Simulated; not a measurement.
**InGaAs2 under changes of volume**

One of the cells (26.717 Å³/atom); the others are scaled copies at fixed shape and fractional positions:

```
In As Ga
1.0
     2.11442    1.22076    6.90051
    -2.11442    1.22076    6.90051
     0.00000   -2.44152    6.90051
In As Ga
1 2 1
Direct
  0.62486 0.62486 0.62486
  0.49560 0.49560 0.49560
  0.00475 0.00475 0.00475
  0.12479 0.12479 0.12479
```

The cell comes from a database or a generator and needn't be the stable form of this composition.

| Quantity | Value |
| --- | --- |
| Program | unnamed code |
| Functional | LDA |
| Potentials or basis | built-in PAW |
| Cutoff | 420 eV (not typed: the program's choice for these potentials) |
| k mesh | 7 × 7 × 7 |
| Occupations | fermi-dirac, width 0.05 eV |
| Spin | no spin polarisation |

```tsv
volume (Å³/atom)	energy over the lowest point (meV/atom)	pressure (GPa)	largest force (eV/Å)
25.114	0.00	-1.1	0.076
25.649	5.67	-2.3	0.056
26.183	?	?	?
26.717	28.02	-4.3	0.024
27.252	43.86	-5.1	0.043
27.786	62.31	-5.9	0.060
28.320	83.05	-6.5	0.074
```

Q: What does the run at 26.183 Å³/atom give?

A: Energy over the lowest point 15.16 meV/atom; pressure -3.4 GPa; largest force 0.037 eV/Å.

Worked out: A Birch-Murnaghan fit of order 3 (a polynomial in V^(-2/3)) to the other rows has its minimum at 24.69 Å³/atom, just outside them, with B0 = V·E''(V) = 66 GPa and B' = 4.8 at fixed shape and positions, which overstates the stiffness. It gives 15.16 meV/atom at 26.183 Å³/atom, against the run's 15.16, and -dE/dV = -3.4 GPa, against -3.4.

Energies are extrapolated to zero smearing.

Caveats: the PAW data sets come from PBE, with cores solved anew for the run's functional, which leaves a small shift of forces and pressure.

Cost: 7 timed runs behind this (LDA single point; inputs of 4 atoms) took 6.3 to 12 s of wall time each (median 9.2 s), on 2 threads of Intel Xeon Platinum 8259CL (Skylake/Cascade Lake). Launch command: `dft run input.yaml --threads 2 --pin off --max-ram 5632MiB --backend cpu --events-out ev --progress --plain --runs-dir out`. The hosts were shared with other jobs. The program was a development build.
